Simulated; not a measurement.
Sn2Ir: computed DOS

```xyz
3
Lattice="0.0000 3.1690 3.1690 3.1690 0.0000 3.1690 3.1690 3.1690 0.0000" Properties=species:S:1:pos:R:3 pbc="T T T"
Sn    1.5845    1.5845    1.5845
Sn    4.7535    4.7535    4.7535
Ir    0.0000    0.0000    0.0000
```

The cell comes from COD entry 9009019, which wasn't checked; take it as a given geometry.

Spin polarisation is left out, and whether a magnetic state lies lower isn't shown here.

Spin–orbit coupling is left out, though it moves levels of the heavy atoms by tenths of an eV or more.

All numbers below come from an electronic-structure code, DFT, PBE, all-electron LAPW, scalar-relativistic.

The runs use a Γ-centred 10×10×10 k mesh, Fermi–Dirac smearing of 0.03 eV, basis error target 1 meV/atom, no spin polarisation.

States per eV and cell, averaged over 0.4 eV, from -11.4 to 4.0 eV, with energies (bin centres) from the Fermi level; empty bins are left out. The partial columns, the largest 3 alone, are projections on Löwdin-orthogonalised atomic shells (those that the program's projection atoms carry: the occupied ones and, for some elements, an empty d or f shell; other empty shells have no column), summed over atoms of an element. Weights on diffuse s and p shells depend on that basis and aren't pure angular character.

```csv
E (eV),total,Ir 5d,Sn 5p,Sn 5s
-11.3,0.17,0.00,0.02,0.10
-10.9,0.30,0.00,0.05,0.17
-10.5,0.40,0.00,0.09,0.22
-10.1,0.50,0.01,0.12,0.27
-9.7,0.60,0.01,0.16,0.33
-9.3,0.81,0.03,0.22,0.44
-8.9,0.84,0.05,0.21,0.48
-8.5,0.78,0.05,0.16,0.50
-8.1,0.80,0.05,0.16,0.55
-7.7,1.51,0.17,0.34,0.97
-7.3,1.26,0.25,0.24,0.75
-6.9,0.94,0.25,0.16,0.52
-6.5,0.48,0.14,0.11,0.23
-6.1,0.45,0.11,0.17,0.13
-5.7,0.58,0.11,0.30,0.10
-5.3,0.63,0.12,0.35,0.08
-4.9,0.77,0.18,0.43,0.07
-4.5,1.59,0.60,0.85,0.07
-4.1,3.81,1.91,1.68,0.08
-3.7,2.94,1.53,1.19,0.09
-3.3,2.41,1.34,0.87,0.08
-2.9,1.92,1.16,0.61,0.06
-2.5,3.70,2.98,0.55,0.03
-2.1,5.73,5.00,0.40,0.08
-1.7,1.80,1.28,0.31,0.08
-1.3,1.73,1.01,0.47,0.13
-0.9,2.15,1.09,0.71,0.22
-0.5,1.84,0.78,0.85,0.12
-0.1,1.45,0.44,0.78,0.14
0.3,0.86,0.22,0.44,0.11
0.7,0.58,0.14,0.33,0.06
1.1,0.84,0.20,0.41,0.17
1.5,1.77,0.41,0.75,0.50
1.9,1.56,0.40,0.63,0.42
2.3,1.05,0.27,0.44,0.27
2.7,0.45,0.10,0.20,0.10
3.1,0.91,0.17,0.39,0.24
3.5,1.79,0.26,0.82,0.27
3.9,1.59,0.20,0.74,0.16
```

(1) Where is the centre of the filled Ir 5d states between -14 eV and the top of the filled states?

Answers

(1) -2.77 eV from the Fermi level.

Run time: the run behind this (3 atoms in its input) needed 34 s (wall time) on one thread (processor not recorded). Launch command: `dft run input.yaml --threads 1 --pin off --max-ram 3072MiB --backend cpu --events-out ev --progress --plain --runs-dir out`. The program was a development build.
